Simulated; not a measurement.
**TiSe2, one cell by several methods**

```
Ti Se
1.0
     3.53600    0.01768    0.01768
    -1.75269    3.05343    0.00647
     0.03002    0.03002    6.00400
Ti Se
1 2
Direct
  0.00000 0.00000 0.00000
  0.33333 0.66667 0.25520
  0.66667 0.33333 0.74480
```

Atom numbers follow the list: Ti1, Se2, Se3.

The conventional cell has a = 3.521 Å, b = 3.536 Å, c = 6.004 Å, α = 90.57°, β = 90.21°, γ = 119.57°. Ti (atom 1) is surrounded by 6 Se at 2.54 to 2.56 Å. Se (atom 2) has 3 Ti at 2.54 to 2.56 Å as nearest neighbours.

The cell is COD entry 1548816, which may be a prediction rather than a measurement; nothing was relaxed. The listed cell was then made from it by scaling, straining or moving an atom.

Levels of theory: DFT, PBE, PAW with the program's default frozen-core files, scalar-relativistic; DFT, PBE, all-electron LAPW, scalar-relativistic.

For PAW: a Γ-centred 12×12×6 k mesh, Fermi–Dirac smearing of 0.03 eV, cutoff 420 eV, no spin polarisation. LAPW targets a basis error of 1 meV/atom. The runs share mesh, smearing and spin set-up. Plane-wave (PAW) pressures include the program's estimate of the Pulay term.

Stress and pressure are positive in compression.

The change that made this cell: equal xy, yz and zx engineering shear strains of +1 %.

PAW results:

```tsv
quantity	PAW
pressure (GPa)	1.52
stress xx (GPa)	1.36
stress yy (GPa)	0.96
stress zz (GPa)	2.24
stress yz (GPa)	-0.69
stress xz (GPa)	-0.49
stress xy (GPa)	-0.27
force on Se2, y (eV/Å)	-0.079
```

What does all-electron LAPW give for the same quantities?


```
              quantity    LAPW
        pressure (GPa)    1.52
       stress xx (GPa)    1.36
       stress yy (GPa)    0.95
       stress zz (GPa)    2.24
       stress yz (GPa)   -0.69
       stress xz (GPa)   -0.49
       stress xy (GPa)   -0.27
force on Se2, y (eV/Å)  -0.079
```

Run times: of two timed runs behind this (inputs of 3 atoms), the shorter needed 44 s of wall time and the longer 3.6 min, on one thread of Arm Neoverse V2. Launch command: `dft run input.yaml --threads 1 --pin off --max-ram 6144MiB --backend cpu --events-out ev --progress --plain --runs-dir out`. The hosts were shared, so the times are rough. The program was a development build.
